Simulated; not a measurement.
Crystal: CuO.

```
Cu O
1.0
    -2.34185    1.71130    0.00000
     0.85003    0.00000   -5.05787
    -2.34185   -5.13390    0.00000
Cu O
4 4
Direct
  0.24800 0.00060 0.24330
  0.74800 0.00060 0.74330
  0.99800 0.50060 0.49330
  0.49800 0.50060 0.99330
  0.70720 0.75060 0.28410
  0.20720 0.75060 0.78410
  0.78880 0.25060 0.20250
  0.30482 0.24579 0.75612
```

- Program: an electronic-structure code
- Task: relaxation of cell and atoms
- Functional: PBEsol
- Potentials or basis: built-in PAW
- Cutoff: 420 eV (not typed: the program's choice for these potentials)
- k mesh: 9 × 5 × 5
- Occupations: fermi-dirac, width 0.05 eV
- Spin: no spin polarisation

At the start: volume 10.13 Å³/atom.

Task: Where does the relaxation end?

Result: It ends after 22 steps and the volume is 10.67 Å³/atom (+5.3 %); space group P4_2/mmc (No. 131, to 0.05 Å).

The path:
| step | energy change (eV) | largest force (eV/Å) | volume (Å³) |
| --- | --- | --- | --- |
| 1 | 0.0000 | 2.4692 | 81.08 |
| 2 | -0.1931 | 1.7116 | 81.70 |
| 3 | -0.4129 | 0.6710 | 82.50 |
| 4 | -0.4534 | 0.0207 | 84.27 |
| 5 | -0.4605 | 0.0522 | 83.17 |
| 6 | -0.4600 | 0.0164 | 83.58 |
| 7 | -0.4600 | 0.0128 | 83.59 |
| 8 | -0.5197 | 0.0118 | 83.59 |
| 9 | -0.5498 | 0.0043 | 84.51 |
| 10 | -0.5521 | 0.0244 | 84.96 |
| 11 | -0.5527 | 0.0090 | 84.92 |
| 12 | -0.5528 | 0.0066 | 84.91 |
| 13 | -0.5735 | 0.0066 | 84.91 |
| 14 | -0.5800 | 0.0173 | 84.91 |
| 15 | -0.5791 | 0.0060 | 85.33 |
| 16 | -0.5793 | 0.0024 | 85.30 |
| 17 | -0.5837 | 0.0024 | 85.30 |
| 18 | -0.5846 | 0.0030 | 85.32 |
| 19 | -0.5845 | 0.0005 | 85.35 |
| 20 | -0.5851 | 0.0005 | 85.35 |
| 21 | -0.5852 | 0.0006 | 85.35 |
| 22 | -0.5852 | 0.0006 | 85.35 |

Final structure:
```xyz
8
Lattice="-2.0451 2.0435 -0.1597 0.3975 0.0002 -5.0726 -2.0463 -6.1322 -0.1597" Properties=species:S:1:pos:R:3 pbc="T T T"
Cu   -1.0228   -1.0221   -0.0799
Cu   -3.0685   -3.0664   -0.2395
Cu   -2.8696   -1.0224   -2.7759
Cu   -2.8701   -5.1103   -2.7758
O    -1.7475   -0.0006   -3.9628
O    -1.7480   -4.0884   -3.9627
O    -1.9459   -0.0001   -1.4292
O    -1.9464   -4.0879   -1.4292
```

Caveat: the plane-wave basis is chosen anew once the cell has moved, so the energies of steps on either side of that aren't comparable; the pressure holds a Pulay correction of +0.7 GPa for the finite cutoff; the run has no spin polarisation; the PAW data sets come from PBE, with cores solved anew for the run's functional, which leaves a small shift of forces and pressure.

Cost: the PBEsol cell relaxation behind this (8 atoms in its input) needed 7.1 min (wall time) on 4 threads of Arm Neoverse V1, with a peak memory of 0.72 GiB. Command: `dft run input.yaml --threads 4 --pin off --max-ram 11264MiB --backend cpu --events-out ev --progress --plain --runs-dir out`. The host was shared with other jobs. The program was a development build.
